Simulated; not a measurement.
# Yb3SnO (database structure): how the settings move a single-point run

Question: which choices in the input matter for Yb3SnO (database structure)?

Computed with an electronic-structure code (reference: DFT PBE, plane waves, PAW, scalar-relativistic, no spin polarisation, unless a step's input says otherwise).

1 further run of the same task is left out (for a known fault of the program).

### 1 The structure to begin with

Symmetry: Pm-3m, No. 221, cubic system. Conventional cell: a = 4.873 Å, b = 4.873 Å, c = 4.873 Å, α = 90.00°, β = 90.00°, γ = 90.00°. Sn (site symmetry m-3m) is surrounded by 12 Yb at 3.45 Å. O (site symmetry m-3m) has 6 Yb at 2.44 Å as nearest neighbours. Yb (site symmetry 4/mmm) has 2 O at 2.44 Å as nearest neighbours.

As a file:

```
Sn O Yb
1.0
     4.87296    0.00000    0.00000
     0.00000    4.87296    0.00000
     0.00000    0.00000    4.87296
Sn O Yb
1 1 3
Cartesian
  0.0000 0.0000 0.0000
  2.4365 2.4365 2.4365
  0.0000 2.4365 2.4365
  2.4365 0.0000 2.4365
  2.4365 2.4365 0.0000
```

### 2 The reference run

File input.yaml:

```yaml
crystal:
  lattice:
    - [4.87296, 0.0, 0.0]
    - [0.0, 4.87296, 0.0]
    - [0.0, 0.0, 4.87296]
  atoms:
    - { symbol: Sn, position: [0.0, 0.0, 0.0] }
    - { symbol: O, position: [0.5, 0.5, 0.5] }
    - { symbol: Yb, position: [0.0, 0.5, 0.5] }
    - { symbol: Yb, position: [0.5, 0.0, 0.5] }
    - { symbol: Yb, position: [0.5, 0.5, 0.0] }
  symmetry: { tolerance: 0.0003 }
kpoints:
  mp_grid: { grid: [4, 4, 4], shift: [0, 0, 0] }
magnetization:
  spin_polarized: false
scf:
  occupations: { method: fermi_dirac }
hamiltonian:
  pseudopotentials: { kind: paw }
  xc: pbe
basis:
  ecutwfc: 420
output:
  forces: true
  stress: true
  eigenvalues: true
  write_density: true
  write_potential: true
  elf: true
  volumetric_format: npy
```

Run with:

```console
dft run input.yaml --threads 1 --pin off --max-ram 2560MiB --backend cpu --events-out ev --progress --plain --runs-dir out
```

### 3 Changing settings: mp_grid.grid [6, 6, 6]

input.yaml: that of step 2 with these lines changed.

```diff
@@ -13,3 +13,3 @@
 kpoints:
-  mp_grid: { grid: [4, 4, 4], shift: [0, 0, 0] }
+  mp_grid: { grid: [6, 6, 6], shift: [0, 0, 0] }
 magnetization:
@@ -27,5 +27 @@
   eigenvalues: true
-  write_density: true
-  write_potential: true
-  elf: true
-  volumetric_format: npy
```

### 4 Variant: dr2_threshold 1.0e-05

input.yaml: that of step 2 with these lines changed.

```diff
@@ -18,2 +18,3 @@
   occupations: { method: fermi_dirac }
+  convergence: { dr2_threshold: 1.0e-05 }
 hamiltonian:
```

### 5 Variant: chi_scale 0.0

input.yaml: that of step 2 with these lines changed.

```diff
@@ -18,2 +18,3 @@
   occupations: { method: fermi_dirac }
+  initial_density: { chi_scale: 0.0 }
 hamiltonian:
```

Q: Predict the outcome of this session. Wanted: for each run, ending; energy change; pressure; gap; force.

**Answer**, as computed:

| run | ending | energy change | pressure (GPa) | gap (eV) | force (eV/Å) | cycles | time |
| --- | --- | --- | --- | --- | --- | --- | --- |
| reference | converged | 0 | -2.6 | 0.00 | 0.00 | 9 | 4.9 s |
| 1: mp_grid.grid [6, 6, 6] | converged | -6.6 meV/atom | -2.5 | 0.00 | 0.00 | 8 | 6.4 s |
| 2: dr2_threshold 1.0e-05 | converged | 0.0 meV/atom | -2.6 | 0.00 | 0.00 | 7 | 5.3 s |
| 3: chi_scale 0.0 | converged | 0.0 meV/atom | -2.6 | 0.00 | 0.00 | 10 | 4.6 s |

Times don't compare one to one where runs were asked for different outputs or read a saved state (see the inputs); cycles may leave out searches for a lower state.

Residual by cycle in the longest SCF loop of each run; runs are numbered as in the table. The quantity is the density residual dr2, in eV.

```csv
cycle,reference,run 1,run 2,run 3
1,0.0111,0.00184,0.0111,7.36
2,0.00303,0.001,0.00303,1.47
3,8.0e-4,2.7e-4,8.0e-4,0.194
4,1.5e-4,8.3e-5,1.5e-4,0.00513
5,1.5e-5,1.4e-5,1.5e-5,3.4e-4
6,3.8e-6,1.1e-6,4.0e-6,3.4e-5
7,6.5e-7,1.8e-7,6.3e-7,6.1e-6
8,7.1e-8,4.1e-8,-,4.8e-6
9,1.1e-8,-,-,4.9e-7
10,-,-,-,4.0e-8
```

What this shows: Of the converged runs whose energies compare with the reference's, «mp_grid.grid [6, 6, 6]» moves the energy most (-6.6 meV/atom).

Caveats on the reference run: it has no spin polarisation, so a magnetic state may lie lower; its f shells have neither a U nor exact exchange and are poorly placed; its mesh is coarse for a cell with so small a gap or none.

Run times: 4 timed runs behind this (inputs of 5 atoms) took 4.6 to 6.4 s of wall time each, on one thread of Intel Xeon Platinum 8375C (Ice Lake). The hosts were shared with other jobs. The program was a development build.
